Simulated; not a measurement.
# HfRu: frozen-core PAW against all-electron methods

```xyz
2
Lattice="3.1282 0.0000 0.0000 0.0000 3.1282 0.0000 0.0000 0.0000 3.2250" Properties=species:S:1:pos:R:3 pbc="T T T"
Hf    0.0000    0.0000    0.0000
Ru    1.5641    1.5641    1.6125
```

Atom numbers follow the list: Hf1, Ru2.

The cell is COD entry 1523508, as deposited and not checked against the literature; nothing was relaxed. The listed cell was then made from it by scaling, straining or moving an atom.

Spin–orbit coupling is left out, though it moves levels of the heavy atoms by tenths of an eV or more.

All numbers are computed: DFT, PBE, PAW with the program's default frozen-core files, scalar-relativistic; DFT, PBE, all-electron LAPW, scalar-relativistic.

For PAW: a Γ-centred 11×11×11 k mesh, Fermi–Dirac smearing of 0.08 eV, cutoff 420 eV, no spin polarisation. LAPW targets a basis error of 0.5 meV/atom. The runs share mesh, smearing and spin set-up. Plane-wave (PAW) pressures include the program's estimate of the Pulay term.

Stress and pressure are positive in compression.

The change that made this cell: x and y strained by -3 %, z held.

PAW results:

```json
{"quantity": "pressure (GPa)", "PAW": "19.09"}
{"quantity": "stress xx (GPa)", "PAW": "21.87"}
{"quantity": "stress zz (GPa)", "PAW": "13.54"}
```

(1) What does LAPW (all electrons) give for the same quantities?

Results:

(1) 
```json
{"quantity": "pressure (GPa)", "LAPW": "19.08"}
{"quantity": "stress xx (GPa)", "LAPW": "21.86"}
{"quantity": "stress zz (GPa)", "LAPW": "13.53"}
```

Of two timed runs behind this (inputs of 2 atoms), the shorter needed 8.8 s of wall time and the longer 85 s, on one thread of Arm Neoverse V1. Launch command: `dft run input.yaml --threads 1 --pin off --max-ram 2048MiB --backend cpu --events-out ev --progress --plain --runs-dir out`. The hosts were shared with other jobs. The program was a development build.
